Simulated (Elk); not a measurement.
## Fe under changes of volume

One of the cells (12.259 Å³/atom); the others are scaled copies at fixed shape and fractional positions:

```
Fe
1.0
    -1.45256    1.45256    1.45256
     1.45256   -1.45256    1.45256
     1.45256    1.45256   -1.45256
Fe
1
Direct
  0.00000 0.00000 0.00000
```

```yaml
Program: Elk 11.2.3 (patched build)
Functional: PBEsol
Potentials_or_basis: APW+lo converged
rgkmax: 10
k_mesh: 13 × 13 × 13
Occupations: fermi-dirac, width 0.05 eV
Spin: collinear spin, ferromagnetic start
Seed_fields_in_the_spheres: "[3.0] a.u."
```

```csv
volume (Å³/atom),energy over the lowest point (meV/atom),moment (μB per cell)
11.298,0.00,2.12
11.538,?,?
11.778,39.59,2.19
12.259,94.45,2.32
12.499,125.64,2.39
12.740,158.11,2.50
```

**Question.** What does the run at 11.538 Å³/atom give?

**Answer.** Energy over the lowest point 17.21 meV/atom; moment 2.15 μB per cell.

Worked out: A Birch-Murnaghan fit of order 3 (a polynomial in V^(-2/3)) to the other rows has no minimum within the range. It gives 17.36 meV/atom at 11.538 Å³/atom, against the run's 17.21. A parabola through the other rows of the moment, of slope 0.144 μB per Å³/atom there, gives 2.15 μB, against the run's 2.15.

Energies are extrapolated to zero smearing.

Caveats: no other magnetic states were tried.

Cost: 6 timed runs behind this (PBEsol equation of state) needed 83 to 93 s of wall time each (median 88 s), on 4 threads of Intel Xeon at 2.5 GHz (Skylake/Cascade Lake). Launch command: `OMP_NUM_THREADS=4 elk`. The hosts were shared with other jobs, which can slow a run.
